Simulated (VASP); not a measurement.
Crystal: AlRh.

```
Rh Al
1.0
     2.97732    0.00000    0.00000
     0.00000    2.97732    0.00000
     0.00000    0.00000    2.97732
Rh Al
1 1
Direct
  0.50000 0.50000 0.50000
  0.00000 0.00000 0.00000
```

The cell comes from a database or a generator and needn't be the stable form of this composition.

| Quantity | Value |
| --- | --- |
| Program | VASP 6.6.1 |
| Task | relaxation of cell and atoms |
| Functional | PBEsol |
| Dispersion | D3 |
| Potentials or basis | VASP PAW PBE potentials, release 64 (Rh_pv, Al) |
| Cutoff | 600 eV |
| k mesh | 9 × 9 × 9 |
| Occupations | fermi-dirac, width 0.05 eV |
| Spin | no spin polarisation |

At the start: pressure -6.4 GPa; volume 13.20 Å³/atom.

**Question.** How do energy, volume and symmetry change on relaxing?

**Answer.** Over 3 steps the energy falls by 8.1 meV/atom and the volume is 12.80 Å³/atom (-3.0 %); space group Pm-3m (No. 221, to 0.05 Å).

Step by step:
```
step  energy change (eV)  largest force (eV/Å)  pressure (GPa)  volume (Å³)
   1              0.0000                0.0000           -6.36        26.39
   2              0.0231                0.0000           11.43        24.44
   3             -0.0163                0.0000           -0.07        25.61
```

Final structure:
```
CELL_PARAMETERS angstrom
2.94744 0.00000 0.00000
0.00000 2.94744 0.00000
0.00000 0.00000 2.94744
ATOMIC_POSITIONS crystal
Rh 0.50000 0.50000 0.50000
Al 0.00000 0.00000 0.00000
```

Caveat: the PAW data sets were made with another functional, which shifts forces and pressure a little; pairwise dispersion overbinds metals, which lowers pressure and volume.

The PBEsol+D3 cell relaxation behind this (2 atoms in its input) took 9.9 s of wall time on one MPI rank of Intel Xeon 6975P-C (Granite Rapids). The command was `mpirun -np 1 vasp_std > vasp.out`. The host was shared, so the time is rough.
